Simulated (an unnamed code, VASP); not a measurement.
**Two plane-wave programs on Ni2H**

```
Ni H
1.0
     2.64300    0.00000    0.00000
    -1.32150    2.28891    0.00000
     0.00000    0.00000    4.30800
Ni H
2 1
Direct
  0.32968 0.66895 0.26578
  0.66214 0.33479 0.75444
  0.99603 0.00151 0.00855
```

Alike in both runs: functional LDA; k mesh 10 × 10 × 5; occupations fermi-dirac, width 0.05 eV; collinear spin.

The unnamed code relaxed the structure, and its values are those at the end. VASP's run is a single point on that final structure, the one shown.

|  | VASP | unnamed code |
| --- | --- | --- |
| version | VASP 6.6.1 | unnamed code |
| potentials or method | VASP PAW LDA potentials, release 64 (Ni, H) | PAW with the unnamed code's default frozen-core files, scalar-relativistic |
| plane-wave cutoff (eV) | 520 | 420 |
| valence electrons in the cell | 21 | 37 |

|  | VASP | unnamed code | unnamed code less VASP |
| --- | --- | --- | --- |
| pressure (GPa) | -27.3 | -27.6 | -0.30 |
| net moment per atom (μB) | 0.14 | 0.15 | +0.009 |
| size of the moment on the site where the two differ most (μB) | 0.22 | 0.23 | +0.013 |

Site moments also hang on the region over which each program counts them. The two sets of potentials don't hold the same shells in valence. The unnamed code warned: «stress_scf_threshold_loose».

Caveats: so large a pressure means that the cell lies far from this level's equilibrium, or that cutoff or potentials fall short (VASP).

Run times:

- unnamed code: 93 s of wall time on 1 thread of an AMD EPYC 9R14 (Zen 4), started by `dft run input.yaml --threads 1 --pin off --max-ram 6144MiB --backend cpu --events-out ev --progress --plain --runs-dir out`.

Each time is that of a single run on a host shared with other jobs, which can slow it. The unnamed code's time covers its whole relaxation, of 5 steps. The unnamed code was a development build. These times show the scale of the cost.
